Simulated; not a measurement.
A plane-wave DFT run (scalar-relativistic PAW potentials unless the input names others): input and command.

```yaml
crystal:
  lattice:
    - [2.9497348678, 0.0, 0.0]
    - [0.0, 2.9497348678, 0.0]
    - [0.0, 0.0, 2.9497348678]
  atoms:
    - { symbol: Cu, position: [0.0, 0.0, 0.0] }
    - { symbol: Pd, position: [0.5, 0.5, 0.5] }
basis:
  ecutwfc: 500
kpoints:
  mp_grid: { grid: [14, 14, 14] }
hamiltonian:
  xc: r2scan
scf:
  occupations: { method: fermi_dirac, width: 0.3 }
  n_extra_bands: 0
  max_iter: 60
output:
  forces: true
  eigenvalues: true
  stress: true
```

```bash
dft run input.yaml --threads 1 --pin off --max-ram 2560MiB --backend cpu --events-out ev --progress --plain --runs-dir out
```

**Question.** Will this input run?

**Answer.** The program refuses it, because of too few bands (scf.n_extra_bands: not typed → 0). Also changed, but not at fault: scf.occupations: {"method": "gaussian", "width": 0.1} → {"method": "fermi_dirac", "width": 0.3}. With the sound run's settings it is accepted.

Abridged log:
```
Error: inconsistent input (scf.n_extra_bands, scf.occupations.method): n_bands = 19 leaves no empty band above the 19 bands per channel that the deck's 37 electrons occupy, and the occupations search for the Fermi level (a smearing at a finite width, or tetrahedra): a level found among occupied bands alone can fill a metal as an insulator; raise scf.n_extra_bands until at least 20 bands are solved (omitted, it auto-derives to 24) (see scf.n_extra_bands in the input reference)
```